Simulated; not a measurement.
Crystal: HfOs.

```xyz
2
Lattice="3.2390 0.0000 0.0000 0.0000 3.2390 0.0000 0.0000 0.0000 3.2390" Properties=species:S:1:pos:R:3 pbc="T T T"
Os    1.6195    1.6195    1.6195
Hf    0.0000    0.0000    0.0000
```

* Program: an electronic-structure code
* Task: single point
* Functional: PBE
* Potentials or basis: all-electron LAPW, scalar-relativistic
* Cutoff: 272 eV (chosen from the basis error)
* Basis error allowed: 0.001 eV/atom
* k mesh: 8 × 8 × 8
* Occupations: fermi-dirac, width 0.05 eV
* Spin: no spin polarisation

On this cell: pressure 4.5 GPa; largest force zero by symmetry; band gap on the k mesh none (metal or under the smearing width).

The same run follows on a disturbed copy (atoms moved at random, drawn with an rms of 0.05 Å):

```
Os Hf
1.0
     3.23900    0.00000    0.00000
     0.00000    3.23900    0.00000
     0.00000    0.00000    3.23900
Os Hf
1 1
Direct
  0.50224 0.49180 0.49271
  0.99492 0.99331 0.99091
```

Task: What changes?

Result: The energy (extrapolated to zero smearing) moves by +1.3 meV/atom; pressure 4.6 GPa; largest force 0.213 eV/Å; band gap on the k mesh none (metal or under the smearing width).

Forces on the atoms (eV/Å):
```
Os  -0.202  0.042 -0.050
Hf   0.202 -0.042  0.050
```

Of two timed runs behind this (PBE single point; inputs of 2 atoms), the shorter took 14 s of wall time and the longer 2.4 min, on one thread of Intel Xeon Platinum 8488C (Sapphire Rapids). The hosts were shared, so the times are rough. The program was a development build.
